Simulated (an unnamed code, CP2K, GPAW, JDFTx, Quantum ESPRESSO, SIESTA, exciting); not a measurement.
**ZrS2: programs and potentials compared**

```xyz
3
Lattice="3.6914 0.0000 0.0000 -1.8457 3.1968 0.0000 0.0000 0.0000 6.0411" Properties=species:S:1:pos:R:3 pbc="T T T"
Zr    0.0000    0.0000    0.0000
S     0.0000    2.1312    1.4372
S     1.8457    1.0656    4.6038
```

The cell is a database's computed one, not the measured one.

Alike in all runs: task band structure; functional LDA; k mesh 8 × 8 × 5; occupations fermi-dirac, width 0.05 eV; no spin polarisation; no spin-orbit coupling. LDA stands for any of its common fits. Pressure is positive in compression and, in plane waves, holds the error of the finite cutoff. Gaps are the smaller of the mesh's and the band path's.

```csv
program and potentials,plane-wave cutoff (eV),notes,band gap (eV),pressure (GPa),largest force (eV/Å)
"SIESTA, files PseudoDojo sr-lda-0.4.1-standard, DZP (energy shift 0.003 Ry; two zetas on semicore shells)",-,atomic basis,0.77,-3.49,-
"unnamed code, all-electron LAPW, scalar-relativistic",-,-,0.91,-4.52,0.297
"CP2K, GTH_POTENTIALS Zr GTH-PADE-q12, S GTH-PADE-q6; TZVP-MOLOPT-PBE-GTH basis",-,atomic basis,0.91,-4.90,0.281
"JDFTx, PseudoDojo-SR-LDA-0.4.1-standard with smoothed tails",952,-,0.91,-,-
"exciting, all-electron LAPW+lo, shipped species files, valence relativity iora*",-,-,0.91,-,-
"Quantum ESPRESSO, PseudoDojo 0.4.1 SR LDA standard",952,-,0.90,-4.51,0.291
"GPAW, the program's PAW data sets (release 1.2.1) made for this functional",600,-,0.91,-4.96,0.342
```

Force on atom 2 (S), eV/Å:

| program and potentials | x | y | z |
| --- | --- | --- | --- |
| unnamed code, all-electron LAPW, scalar-relativistic | 0.000 | 0.000 | -0.297 |
| CP2K, GTH_POTENTIALS Zr GTH-PADE-q12, S GTH-PADE-q6; TZVP-MOLOPT-PBE-GTH basis | 0.000 | 0.000 | -0.281 |
| Quantum ESPRESSO, PseudoDojo 0.4.1 SR LDA standard | 0.000 | 0.000 | -0.291 |
| GPAW, the program's PAW data sets (release 1.2.1) made for this functional | 0.000 | 0.000 | -0.342 |

The band gap spans 0.77 (SIESTA, files PseudoDojo sr-lda-0.4.1-standard, DZP (energy shift 0.003 Ry; two zetas on semicore shells)) to 0.91 eV (JDFTx, PseudoDojo-SR-LDA-0.4.1-standard with smoothed tails), with all-electron results at 0.91. The pressure spans -4.96 (GPAW, the program's PAW data sets (release 1.2.1) made for this functional) to -3.49 GPa (SIESTA, files PseudoDojo sr-lda-0.4.1-standard, DZP (energy shift 0.003 Ry; two zetas on semicore shells)), with all-electron results at -4.52. The paths' points differ, which is worth about 0.01 eV. Rows in atomic bases carry the error of their basis and grid, which can be large.

Differences between rows come from potentials, basis sets and numerical settings, since the functional is the same but for its coding. Runs on potential files found faulty are left out.

The gap is nearly independent of the program, at 0.90 to 0.91 eV in every row but SIESTA's 0.77 eV. Quantum ESPRESSO uses the same family of potentials and gives 0.90 eV, so the SIESTA deviation probably comes from its local basis, which can shift the S 3p valence states and the Zr 4d conduction states unequally. The shared value is still well below the measured gap of ZrS2. This is the usual LDA underestimate, linked to the missing derivative discontinuity, and agreement between codes cannot remove it.

The negative pressures show that the cell tends to contract, and the force on sulfur points towards the zirconium plane, favouring shorter Zr–S bonds. Both fit LDA's overbinding in a cell probably relaxed with a less binding functional. Agreement in the gap does not guarantee agreement in the forces: GPAW matches the all-electron gap but gives a larger force, 0.342 against 0.297 eV/Å. The pressure alone does not show how the contraction would divide between the layers and the van der Waals gap.

Wall times with 3 atoms in the input: LDA band structure in the unnamed code, 13 s on 2 threads. The times give a sense of scale. The hosts were shared with other jobs. The unnamed code was a development build. Quantum ESPRESSO was version 7.5.
